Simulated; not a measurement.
# CoCN (R3m): single point with PBEsol

Aim: the single point of CoCN with PBEsol.

Program: an electronic-structure code. These are calculated values, not measurements. Logs are shortened: lines on timing, memory, paths and dates and some standing lists are left out, and cuts for length are marked.

## 1. The cell of the first run

It takes space group R3m (No. 160, trigonal). Conventional cell: a = 2.804 Å, b = 2.804 Å, c = 10.821 Å, α = 90.00°, β = 90.00°, γ = 120.00°. N (site symmetry 3m) has 1 C at 1.27 Å as nearest neighbours. C (site symmetry 3m) has 1 N at 1.27 Å as nearest neighbours. Co (site symmetry 3m) is surrounded by 3 N at 1.99 Å and 3 C at 2.00 Å.

The cell comes from a database or a generator and needn't be the stable form of this composition.

## 2. Single point, PBEsol, collinear spin, ferromagnetic start (another cell of the same crystal, with 3 atoms)

input.yaml reads:

```yaml
crystal:
  lattice:
    - [1.40198823, 0.809438282, 3.6070378]
    - [-1.40198823, 0.809438282, 3.6070378]
    - [0.0, -1.618876564, 3.6070378]
  atoms:
    - { symbol: "N", position: [0.438166, 0.4381660001, 0.438166] }
    - { symbol: C, position: [0.55512233, 0.5551223301, 0.55512233] }
    - { symbol: Co, position: [0.997495, 0.9974949999, 0.997495], spin: 2.0 }
hamiltonian:
  xc: pbesol
  pseudopotentials: { kind: paw }
magnetization:
  spin_polarized: true
kpoints:
  mp_grid: { grid: [11, 11, 11] }
scf:
  occupations: { method: gaussian, width: 0.05 }
output:
  forces: true
  stress: true
  eigenvalues: true
  write_density: true
  write_potential: true
  elf: true
  volumetric_format: npy
```

Potentials or basis: built-in PAW.

The run is started by

```console
$ dft run input.yaml --threads 2 --pin off --max-ram 5632MiB --backend cpu --events-out ev --progress --plain --runs-dir out
```

The log of the run:

```text
Warning: RAYON_NUM_THREADS=2 ignored (pool sized by the plan → 2); use --threads N
Engine: dft, aarch64-unknown-linux-gnu
Pseudopotentials: kind: paw
Pseudopotential: N, paw, valence charge 5, recommended cutoff 420 eV (normal), N.paw
Pseudopotential: C, paw, valence charge 4, recommended cutoff 420 eV (normal), C.paw
Pseudopotential: Co, paw, valence charge 17, recommended cutoff 420 eV (normal), Co.paw
Functional definition: PBEsol
  exchange = pbesol_x
  correlation = pbesol_c
Crystal: 3 atoms, lattice volume = 24.560 Å³
Basis set: ecut = 420 eV, 499 PW (Γ), exchange–correlation on 54×54×54 points (8 copies of the dense FFT grid, shifted against one another)
Bands: 18, of which v1, the nominal top of the filled ones, is band 13 counted from 1 (12 counted from 0)
Symmetry: 6 space group operations
Space group: R3m (ITA 160), of the structure as read, at distance tolerance 2.9e-5 Å
Magnetic group: BNS 160.65 (UNI 1295), of the structure as read, at distance tolerance 2.9e-5 Å
k-points: 146 of 1331 (time reversal used)
Non-local potential: N, projectors of the file, l = 0: 2, l = 1: 2, l = 2: 1
Non-local potential: C, projectors of the file, l = 0: 2, l = 1: 2, l = 2: 1
Non-local potential: Co, projectors of the file, l = 0: 3, l = 1: 2, l = 2: 3, l = 3: 1
PAW form: soft (Blöchl's): semilocal exchange-correlation on the pseudo side does not see the compensation charge
PAW frozen core: N, regenerated for the run's functional, and the local potential with it (the file was generated under x = pbe(κ = 0.804, μ = 0.2195149727645171), c = pbe(β = 0.06672455060314922))
PAW frozen core: C, regenerated for the run's functional, and the local potential with it (the file was generated under x = pbe(κ = 0.804, μ = 0.2195149727645171), c = pbe(β = 0.06672455060314922))
PAW frozen core: Co, regenerated for the run's functional, and the local potential with it (the file was generated under x = pbe(κ = 0.804, μ = 0.2195149727645171), c = pbe(β = 0.06672455060314922))
PAW one-centre angular grid: N, 110 points (default); XC on 64 Gauss nodes
PAW one-centre angular grid: C, 110 points (default); XC on 64 Gauss nodes
PAW one-centre angular grid: Co, 590 points (default); XC on 64 Gauss nodes
Initial density: superposition of atomic densities (chi_scale 0.1, normalization cell, long waves kept (reshape's long-wave potential 0.02 eV rms))
Starting moments: Σ|m| = 2 μB on 1 of 3 sites
Initial wavefunctions: pseudopotential atomic-orbital guess
Functional: x = pbesol(κ = 0.804, μ = 0.12345679012345678), c = pbesol(β = 0.046)
SCF iter   1: F=—  HF=-5716.618890 eV  |F-HF|=—  |Δ(HF+E_count)|=         —  Δρ=1.02e-1 (↑1.02e-1 ↓8.55e-2)  dr2=1.72e0  dr2_m=1.48e0  M=1.004 μB ∫|m|=1.045 μB  β_m=0.30  ethr=3.10e-3  ⟨swp⟩=5.8  Hψ=22394  notcnv=0
Mixer restart at iter 1: flushing history
preconditioner: auto → none  [metal: Δε(μ)=0.007 eV  Ē_g=11.914 eV  σ=0.050 eV  W_gap=0.08  n_scr=8 (ndim 8)  ℏωp=31.8 eV  f_vac=0.000  D(μ)=2.72/eV (n_scr^D=28)  sad-step TF]
SCF iter   2: F=—  HF=-5716.595090 eV  |F-HF|=—  |Δ(HF+E_count)|=   2.38e-2  Δρ=9.95e-2 (↑8.08e-2 ↓9.95e-2)  dr2=1.11e0  dr2_m=1.57e0  M=0.736 μB ∫|m|=0.775 μB  β_m=0.65  ethr=3.10e-3  ⟨swp⟩=2.0  Hψ=8434  notcnv=0  defer=59
SCF iter   3: F=—  HF=-5717.542202 eV  |F-HF|=—  |Δ(HF+E_count)|=   9.47e-1  Δρ=1.03e-1 (↑1.03e-1 ↓5.83e-2)  dr2=9.01e-1  dr2_m=1.33e0  M=0.233 μB ∫|m|=0.308 μB  β_m=0.82  ethr=3.10e-3  ⟨swp⟩=3.1  Hψ=10621  notcnv=0  defer=185
SCF iter   4: F=—  HF=-5718.156819 eV  |F-HF|=—  |Δ(HF+E_count)|=   6.15e-1  Δρ=6.33e-2 (↑5.54e-2 ↓6.33e-2)  dr2=3.87e0  dr2_m=1.24e-1  M=0.024 μB ∫|m|=0.062 μB  β_m=0.73  ethr=3.10e-3  ⟨swp⟩=2.9  Hψ=12011  notcnv=0  defer=213
SCF iter   5: F=—  HF=-5717.549924 eV  |F-HF|=—  |Δ(HF+E_count)|=   6.07e-1  Δρ=4.63e-2 (↑4.63e-2 ↓3.73e-2)  dr2=7.11e-1  dr2_m=2.45e-1  M=-0.035 μB ∫|m|=0.049 μB  β_m=0.58  ethr=3.10e-3  ⟨swp⟩=3.3  Hψ=11032  notcnv=0  defer=213
SCF iter   6: F=—  HF=-5717.397165 eV  |F-HF|=—  |Δ(HF+E_count)|=   1.53e-1  Δρ=1.48e-2 (↑1.46e-2 ↓1.48e-2)  dr2=6.53e-2  dr2_m=3.60e-2  M=-0.013 μB ∫|m|=0.017 μB  β_m=0.68  ethr=2.73e-3  ⟨swp⟩=2.1  Hψ=8665  notcnv=0  defer=243
SCF iter   7: F=—  HF=-5717.386654 eV  |F-HF|=—  |Δ(HF+E_count)|=   1.05e-2  Δρ=2.05e-3 (↑2.00e-3 ↓2.05e-3)  dr2=1.76e-3  dr2_m=6.07e-4  M=-0.001 μB ∫|m|=0.003 μB  β_m=0.75  ethr=2.51e-4  ⟨swp⟩=2.2  Hψ=8487  notcnv=0  defer=242
SCF iter   8: F=—  HF=-5717.386502 eV  |F-HF|=—  |Δ(HF+E_count)|=   1.52e-4  Δρ=7.50e-4 (↑7.50e-4 ↓2.25e-4)  dr2=1.00e-4  dr2_m=3.41e-5  M=0.001 μB ∫|m|=0.003 μB  β_m=0.72  ethr=6.78e-6  ⟨swp⟩=2.3  Hψ=7322  notcnv=0  defer=240
SCF iter   9: F=—  HF=-5717.386493 eV  |F-HF|=—  |Δ(HF+E_count)|=   8.93e-6  Δρ=1.22e-4 (↑8.82e-5 ↓1.22e-4)  dr2=8.73e-6  dr2_m=5.23e-7  M=-0.000 μB ∫|m|=0.000 μB  β_m=0.79  ethr=3.85e-7  ⟨swp⟩=2.3  Hψ=7517  notcnv=0  defer=240
SCF iter  10: F=—  HF=-5717.386500 eV  |F-HF|=—  |Δ(HF+E_count)|=   6.47e-6  Δρ=1.02e-4 (↑2.88e-5 ↓1.02e-4)  dr2=2.25e-6  dr2_m=6.30e-7  M=0.000 μB ∫|m|=0.000 μB  β_m=0.67  ethr=3.36e-8  ⟨swp⟩=2.0  Hψ=7588  notcnv=0  defer=240
SCF iter  11: F=—  HF=-5717.386499 eV  |F-HF|=—  |Δ(HF+E_count)|=   4.33e-7  Δρ=4.03e-5 (↑4.03e-5 ↓1.67e-5)  dr2=1.49e-7  dr2_m=1.69e-7  M=0.000 μB ∫|m|=0.000 μB  β_m=0.76  ethr=8.65e-9  ⟨swp⟩=2.2  Hψ=6492  notcnv=0  defer=240
SCF iter  12: F=—  HF=-5717.386499 eV  |F-HF|=—  |Δ(HF+E_count)|=   3.87e-8  Δρ=1.29e-5 (↑1.29e-5 ↓5.91e-6)  dr2=1.49e-8  dr2_m=1.72e-8  M=0.000 μB ∫|m|=0.000 μB  β_m=0.85  ethr=5.72e-10  ⟨swp⟩=2.2  Hψ=7457  notcnv=0  defer=240
SCF iter  13: F=—  HF=-5717.386499 eV  |F-HF|=—  |Δ(HF+E_count)|=   4.33e-9  Δρ=2.07e-6 (↑1.62e-6 ↓2.07e-6)  dr2=9.76e-10  dr2_m=5.17e-10  M=0.000 μB ∫|m|=0.000 μB  β_m=0.77  ethr=5.73e-11  ⟨swp⟩=2.4  Hψ=8403  notcnv=0  defer=240
SCF iter  14: F=—  HF=-5717.386499 eV  |F-HF|=—  |Δ(HF+E_count)|=  8.37e-11  Δρ=6.58e-7 (↑1.88e-7 ↓6.58e-7)  dr2=7.70e-11  dr2_m=3.00e-11  M=0.000 μB ∫|m|=0.000 μB  β_m=0.79  ethr=3.76e-12  ⟨swp⟩=2.4  Hψ=7876  notcnv=0  defer=240
SCF iter  15: F=-5717.386499 eV  HF=-5717.386499 eV  |F-HF|=1.15e-10  |Δ(HF+E_count)|=  1.64e-11  Δρ=4.10e-7 (↑3.80e-7 ↓4.10e-7)  dr2=1.32e-10  dr2_m=7.91e-13  M=0.000 μB ∫|m|=0.000 μB  ethr=1.00e-12  ⟨swp⟩=9.1  Hψ=27445  notcnv=0
SCF 1 converged in 15 iterations: F = -5717.386499 eV  dr2 = 1.32e-10
WARN: the starting moments were not kept: the SCF closed with an absolute magnetisation of 9.1e-7 μB, where they sum to 2 μB in size (1 site). That is at most 0.1 of that sum. Measured as dr2_m measures the in/out step, that magnetisation stands 3.7e-13 eV from none, at or under the dr2_threshold of 1.0e-7 eV: it is no larger than a step whose dr2_m would equal this threshold. The system may hold no moment; this SCF shows only that its start led to no more than that. To try another start: raise the starting moments (crystal.atoms[].spin, magnetization.per_species, magnetization.initial_magnetization, or on a non-collinear deck that types none of these the spinor_matrix: blocks that start its atoms; where the total moment is fixed, keep their sum and leave initial_magnetization as it is; typed ones take the place of any that the run laid by itself, positive ones on a crystal's lanthanoids without a Hubbard term where scf.initial_density.shell_occupations: [] is typed) or, if the notice of its spin-set hold's release reads "site moments contracting" or "site moments show no strong build", lengthen the hold (scf.mixing.spin_hold: { on: { confirm: 4 } }). Each may lead to a state that holds a moment. A second SCF, from the converged charge density, with the starting moments and any scf.initial_density.shell_occupations laid on it anew, would have followed, and was not run: the deck does not ask for one (magnetization.retry_lost_moments is false, the default). To let it run, set magnetization.retry_lost_moments: true and run the deck again, where that key's refused combinations let it; where memory then withholds it, that run's warning says so.
SCF converged after 15 iterations
Magnetization: 0.0000 μB (13.0000 up, 13.0000 down)
Absolute magnetization: 0.0000 μB (∫|ρ↑−ρ↓|, with the PAW one-centre terms)
Spin contamination: 0.0000 ħ² per cell (⟨S²⟩ above its minimum at these occupations)
Per-site moments (μB) at R_I (Å): [(2.0721955267220208e-7, 0.5220590552833515), (-1.1860244985257901e-7, 0.5220590552833515), (2.0313830988882938e-7, 0.821887376935054)]
Free energy (F): -5717.386499 eV
Harris-Foulkes:  -5717.386499 eV  (|F-HF|=1.15e-10)
Internal energy: -5717.385384 eV  (E = F + TS)
E sigma→0 (E₀):  -5717.385942 eV
Entropy (-TS):   -0.001115 eV (-0.372 meV/atom)
Fermi energy:    13.590520 eV
--- Per-component energies (eV) ---
  E_band       = -291.800731
  E_kinetic    = 670.889607
  E_local      = -3709.636805  (includes V_loc(G=0)·N_el)
  E_nonlocal   = 529.482496
  E_hartree    = 1532.610738
  E_xc         = -263.350508
  E_vxc        = -337.757319  (∫ρ·V_xc dr)
  E_paw        = -1698.851393  (= ΣΔE_a)
  E_vpaw       = -509.999589  (= ΣTr[D̂ρ^β])
  E_aug_tail   = 0.000175  (compensation charges beyond the density's cutoff)
  E_ewald      = -2778.767313
  E_core_change = 0.237619  (= ΣΔE_core)
  E_smearing   = -0.001115  (= −TS)
  E_closure    = -0.000000  (closes the sum)
  Σ components = -5717.386499   (vs F -5717.386499, Δ=0.00e0)
--- Forces (eV/Å), atoms counted from 1 ---
  atom   1  N     -0.00000000    -0.00000000    -0.27776420
  atom   2  C      0.00000000     0.00000000     0.21944523
  atom   3  Co     0.00000000    -0.00000000     0.05832578
  max |Σ_I F_I| component: 6.81e-6 eV/Å
--- Stress (GPa, compression-positive) ---
      -10.382769       0.000000      -0.000000
        0.000000     -10.382769       0.000000
       -0.000000       0.000000      -9.476549
  P = ⅓ Tr σ = -10.0807 GPa (-100.807 kbar)
--- Band table (eV; the first three rows and the last of 292) ---
  k-point 0 ↑: bands = ["-81.3220", "-44.7662", "-44.7662", "-44.6588", "-5.9157", "4.2581", "5.1091", "10.1239", "10.1239", "11.3725", "11.3725", "12.1424", "12.1749", "12.1749", "20.0641", "20.0641", "23.6057", "24.3914"]
  k-point 1 ↑: bands = ["-81.3213", "-44.7723", "-44.7677", "-44.6579", "-5.8075", "4.2184", "5.2192", "9.9717", "9.9886", "10.8114", "11.2407", "12.1475", "12.5289", "12.6482", "19.5989", "19.7917", "23.8700", "24.9575"]
  k-point 2 ↑: bands = ["-81.3196", "-44.7889", "-44.7717", "-44.6556", "-5.5029", "4.1332", "5.4774", "9.0464", "9.5620", "10.6700", "11.3693", "12.1848", "13.0867", "13.1396", "18.5695", "19.0663", "24.4803", "25.9512"]
  k-point 145 ↓: bands = ["-81.3212", "-44.7723", "-44.7677", "-44.6594", "-5.3361", "1.0950", "8.4473", "8.7523", "9.3478", "11.6103", "12.0803", "12.1328", "14.2379", "14.2873", "18.0575", "18.2629", "21.1374", "25.6908"]
```

Wall time 13 s (2 threads of Arm Neoverse V2, shared host); peak memory 0.43 GiB.

Results:

- Free energy: -5717.3865 eV
- Pressure: -10.1 GPa
- Largest force: 0.278 eV/Å
- Band gap on the k mesh: none (metal or under the smearing width)
- Net moment: 0.00 μB per cell
- Absolute moment: 0.00 μB per cell

Forces in eV/Å, atoms in the order of the input:
```
N    0.000  0.000 -0.278
C    0.000  0.000  0.219
Co   0.000  0.000  0.058
```

Stress tensor (GPa, compression positive):
```
-10.38   0.00   0.00
  0.00 -10.38   0.00
  0.00   0.00  -9.48
```

Levels at points of the mesh, in eV from the Fermi level:
Spin up:
```
           k point  band 9  band 10  band 11  band 12  band 13  band 14  band 15  band 16  band 17  band 18
(0.00, 0.00, 0.00)   -3.47    -2.22    -2.22    -1.45    -1.42    -1.42     6.47     6.47    10.02    10.80
```
Spin down:
| k point | band 11 | band 12 | band 13 | band 14 | band 15 | band 16 |
| --- | --- | --- | --- | --- | --- | --- |
| (0.00, 0.00, 0.00) | -2.22 | -1.45 | -1.42 | -1.42 | 6.47 | 6.47 |

Caveat: the starting moments collapsed, and a magnetic state may lie lower; the pressure holds a Pulay correction of +0.7 GPa for the finite cutoff; the PAW data sets come from PBE, with cores solved anew for the run's functional, which leaves a small shift of forces and pressure; the starting moments weren't kept.
